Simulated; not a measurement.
# YbAs (Fm-3m): a series of runs, part 2 of 2

Earlier steps stand in the parts before.

### 4 Band structure, HSEsol, collinear spin, ferromagnetic start

File input.yaml:

```yaml
crystal:
  lattice:
    - [0.0, 2.849, 2.849]
    - [2.849, 0.0, 2.849]
    - [2.849, 2.849, 0.0]
  atoms:
    - { symbol: Yb, position: [0.0, 0.0, 0.0], spin: 1.0 }
    - { symbol: As, position: [0.5, 0.5, 0.5] }
hamiltonian:
  xc:
    exchange: hjs_pbesol
    correlation: pbesol
    exx: { coeff: 0.25, omega: 0.207 }
  pseudopotentials: { kind: paw }
magnetization:
  spin_polarized: true
kpoints:
  mp_grid: { grid: [4, 4, 4] }
  band_path:
    path:
      - [[0.0, 0.0, 0.0], [0.5, 0.0, 0.5], [0.5, 0.25, 0.75], [0.375, 0.375, 0.75], [0.0, 0.0, 0.0], [0.5, 0.5, 0.5], [0.625, 0.25, 0.625], [0.5, 0.25, 0.75], [0.5, 0.5, 0.5], [0.375, 0.375, 0.75]]
      - [[0.625, 0.25, 0.625], [0.5, 0.0, 0.5]]
    npoints: 4
scf:
  occupations: { method: fermi_dirac, width: 0.05 }
  n_extra_bands: 6
output:
  forces: true
  stress: true
  eigenvalues: true
  fatbands: false
```

Potentials or basis: built-in PAW.

Launch:

```sh
> dft run input.yaml --threads 2 --pin off --max-ram 5632MiB --backend cpu --events-out ev --progress --plain --runs-dir out
```

Log:

```text
Warning: output.stress: scf.convergence.dr2_threshold = 1e-7 eV (the SCF's general default) is looser than the 2e-10 eV advised for a printed stress (1e-10 eV for each atom of the cell: 2). What an SCF threshold leaves in a stress goes as its square root, and in the free energy as the threshold itself, and one threshold admits the most on a small cell: of the crystals measured, under no hybrid functional and no lock of the moments, on runs that ended without the residual-converged pass, on stresses that held no estimate of that error, the worst erred by over 100 MPa in a component at 1e-7 eV an atom and by under 5 at 1e-10. Set scf.convergence.dr2_threshold to 2e-10 eV or tighter. The threshold is an SCF's pass mark: one that does not reach it within its budget of iterations ends unconverged, or closes short of it on a stop that the run arms, and scf.convergence.dr2_threshold's page says what that costs each kind of run
Warning: output.stress: scf.exx.energy_threshold = 1e-6 eV is looser than the 2e-8 eV advised for a stress under a hybrid functional (1e-8 eV for each atom of the cell: 2). Every SCF of the exchange loop can meet its threshold on dr2 while the loop round them stops early: no threshold on dr2 bounds what that leaves in the stress. Set scf.exx.energy_threshold to 2e-8 eV or tighter. The threshold is the loop's pass mark: a loop that does not reach it within its budget of cycles ends unconverged, and scf.exx.energy_threshold's page has the law
Warning: RAYON_NUM_THREADS=2 ignored (pool sized by the plan → 2); use --threads N
[... 194 lines left out ...]
  k-point 1 ↑: bands = ["-40.7644", "-25.9260", "-25.9260", "-25.9134", "-25.9131", "-25.9131", "-11.9929", "-11.8579", "-11.8579", "0.5576", "9.3557", "10.4504", "10.4504", "10.6448", "10.6839", "10.6839", "10.7239", "11.1055", "11.8253", "11.8253", "16.0892", "16.9413", "16.9413", "19.6755", "19.6755", "20.2489"]
  k-point 2 ↑: bands = ["-40.7607", "-25.9262", "-25.9262", "-25.9132", "-25.9126", "-25.9126", "-12.1270", "-11.8638", "-11.8638", "1.6402", "7.3145", "10.5127", "10.5127", "10.6493", "10.6493", "10.6655", "10.7237", "10.7954", "10.7991", "10.7991", "17.2469", "18.9926", "19.1739", "19.1739", "21.1958", "21.1958"]
  k-point 7 ↓: bands = ["-40.7260", "-25.9178", "-25.9167", "-25.9057", "-25.9057", "-25.9044", "-11.9736", "-11.9736", "-11.9155", "1.4829", "9.6844", "9.7654", "9.7654", "10.7266", "10.7266", "10.7684", "10.9781", "11.0273", "11.0273", "11.0550", "17.1937", "17.1937", "17.8727", "20.3700", "20.4293", "23.2430"]
```

Run time: 4.1 min. Hardware: 2 threads of Arm Neoverse V2, shared host; peak memory 0.8 GiB.

What came out:

| Property | Result |
| --- | --- |
| Free energy | -18534.4270 eV |
| Pressure | 3.4 GPa |
| Band gap on the k mesh | none (metal or under the smearing width) |
| Net moment | 0.14 μB per cell |
| Absolute moment | 0.15 μB per cell |
| Site moments | Yb +0.07; As +0.05 μB |

Levels at the corners of the path, in eV from the Fermi level:
Spin up:
```csv
point,band 16,band 17,band 18,band 19,band 20,band 21,band 22,band 23,band 24,band 25
Γ,-1.12,-1.12,1.72,1.72,1.72,3.85,3.85,3.85,4.96,4.96
X,-1.11,-1.11,-1.07,0.27,0.27,1.29,5.28,6.46,8.55,8.55
W,-1.14,-1.05,-1.05,-1.03,-0.91,5.32,5.32,5.98,8.48,8.58
K,-1.11,-1.09,-1.07,-1.02,-0.41,3.34,6.91,7.63,7.85,8.19
Γ,-1.12,-1.12,1.72,1.72,1.72,3.85,3.85,3.85,4.96,4.96
L,-1.18,-1.12,-1.05,-1.05,-1.05,5.40,7.15,7.33,7.33,9.35
U,-1.11,-1.09,-1.07,-1.02,-0.41,3.34,6.91,7.63,7.85,8.19
W,-1.14,-1.05,-1.05,-1.03,-0.91,5.32,5.32,5.98,8.48,8.58
L,-1.18,-1.12,-1.05,-1.05,-1.05,5.40,7.15,7.33,7.33,9.35
K,-1.11,-1.09,-1.07,-1.02,-0.41,3.34,6.91,7.63,7.85,8.19
U,-1.11,-1.09,-1.07,-1.02,-0.41,3.34,6.91,7.63,7.85,8.19
X,-1.11,-1.11,-1.07,0.27,0.27,1.29,5.28,6.46,8.55,8.55
```
Spin down:
```
point  band 17  band 18  band 19  band 20  band 21  band 22  band 23  band 24
    Γ    -1.08     1.91     1.91     1.91     3.87     3.87     3.87     5.04
    X    -0.95    -0.84     0.38     0.38     1.30     5.31     6.52     8.56
    W    -0.87    -0.82    -0.82    -0.79     5.35     5.35     6.03     8.53
    K    -0.91    -0.84    -0.79    -0.30     3.37     6.96     7.65     7.87
    Γ    -1.08     1.91     1.91     1.91     3.87     3.87     3.87     5.04
    L    -1.08    -0.82    -0.80    -0.80     5.42     7.16     7.35     7.35
    U    -0.91    -0.84    -0.79    -0.30     3.37     6.96     7.65     7.87
    W    -0.87    -0.82    -0.82    -0.79     5.35     5.35     6.03     8.53
    L    -1.08    -0.82    -0.80    -0.80     5.42     7.16     7.35     7.35
    K    -0.91    -0.84    -0.79    -0.30     3.37     6.96     7.65     7.87
    U    -0.91    -0.84    -0.79    -0.30     3.37     6.96     7.65     7.87
    X    -0.95    -0.84     0.38     0.38     1.30     5.31     6.52     8.56
```

Caveat: the k mesh is coarse (spacing up to 0.48 Å⁻¹), so the values aren't converged, least of all with exact exchange; the magnetic or orbital state may not be the lowest; spin-orbit coupling is left out, which moves the levels of the heavy elements; the PAW data sets come from PBE, with cores solved anew for the run's functional, which leaves a small shift of forces and pressure; the thresholds are loose for stress.

### 5 Overview

| level | spin | k mesh | points for each segment of the path | mesh quality | gap on the mesh (eV) | pressure (GPa) | moment (μB) |
| --- | --- | --- | --- | --- | --- | --- | --- |
| LDA | non-collinear, ferromagnetic start, SOC | 6 × 6 × 6 | 14 | not flagged | none | -3.1 | 0.00 |
| PBEsol | collinear, ferromagnetic start | 8 × 8 × 8 | 14 | not flagged | none | 0.0 | 0.00 |
| HSEsol | collinear, ferromagnetic start | 4 × 4 × 4 | 4 | coarse | none | 3.4 | 0.14 |

Alike in all rows: task band structure; potentials or basis built-in PAW; cell as given; cutoff (eV) 420; smearing fermi-dirac 0.05 eV.

Caveats: some runs use coarse meshes; the PAW data sets come from PBE, with cores solved anew for the run's functional, which leaves a small shift of forces and pressure; without U or exact exchange the f levels are misplaced, which can close gaps and shift moments and volumes (some runs); the starting moments weren't kept (some runs); the thresholds are loose for stress (some runs); spin-orbit coupling is left out, which moves the levels of the heavy elements (some runs); the magnetic or orbital state may not be the lowest (some runs).

Absolute energies hang on the potentials; compare differences alone.
